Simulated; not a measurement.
# A series in volume per atom on Hf

All results are calculated. Periodic Kohn-Sham DFT of a crystal at fixed atoms; pressure and stress are positive in compression; the energy is the free energy less that of spherical unpolarised free atoms; site moments are those in the method's own spheres, positive along +z.

Cell of the first row (space group Im-3m, No. 229):
```
CELL_PARAMETERS angstrom
-1.77440 1.77440 1.77440
1.77440 -1.77440 1.77440
1.77440 1.77440 -1.77440
ATOMIC_POSITIONS crystal
Hf 0.00000 0.00000 0.00000
```

Settings of every row: method all-electron LAPW; functional PBE; relativity scalar; k mesh 16x16x16; filling fermi-dirac; smearing width 0.08 eV; basis error target 1 meV/atom; nucleus gaussian.

Atom start moment: 0 on all atoms.

Limits: no spin-orbit coupling on heavy atoms.

```csv
row,volume per atom (Å³),pressure (GPa),energy less free atoms (eV/atom)
1,22.347,-0.116,-7.1651
2,22.935,-2.574,-7.1601
3,23.523,?,?
4,24.111,-6.73,-7.1254
5,24.699,-8.485,-7.0974
```

Question: what pressure and energy less free atoms should row 3 give?

Worked fit of pressure. Take u = (V_r/V)^(2/3) − 1 with V_r = 23.523 Å³ an atom, which is twice the finite (Eulerian) strain; such expansions in the strain, on which the Birch-Murnaghan equation of state is built, carry the rest volume and the bulk modulus. The shown rows have u = 0.03478, 0.01702, -0.01632, -0.032. Least squares give pressure = −4.7693 + 124.563 × u + 264.76 × u² GPa; a straight line predicts inner rows, each left out in turn, worse (root mean square 0.17 against 0.0039 GPa). The rows lie off it by 0.001, -0.001, 0.002, -0.001. The withheld row has u = 0, so the fit gives −4.7693 + 124.563 × (0) + 264.76 × (0)² = -4.769 GPa.

The calculation gave -4.769 GPa. The fit meets it to the printed digit.

Worked fit of energy less free atoms. Take u = (V_r/V)^(2/3) − 1 with V_r = 23.523 Å³ an atom, which is twice the finite (Eulerian) strain; such expansions in the strain, on which the Birch-Murnaghan equation of state is built, carry the rest volume and the bulk modulus. The shown rows have u = 0.03478, 0.01702, -0.01632, -0.032. Least squares give energy less free atoms = −7.14655 − 1.0547 × u + 15.012 × u² eV/atom; a straight line predicts inner rows, each left out in turn, worse (root mean square 0.0097 against 0.00014 eV/atom). The rows lie off it by 0.0000, 0.0001, -0.0001, 0.0000. The withheld row has u = 0, so the fit gives −7.14655 − 1.0547 × (0) + 15.012 × (0)² = -7.1466 eV/atom.

The calculation gave -7.1465 eV/atom. The fit lies 0.0001 eV/atom (0.15 % of the column's range) below it, one unit of the last digit.

Time and hardware: 5 timed runs behind this needed 15 to 19 s of wall time each (median 15 s), on one thread (processor not recorded). The program was a development build.
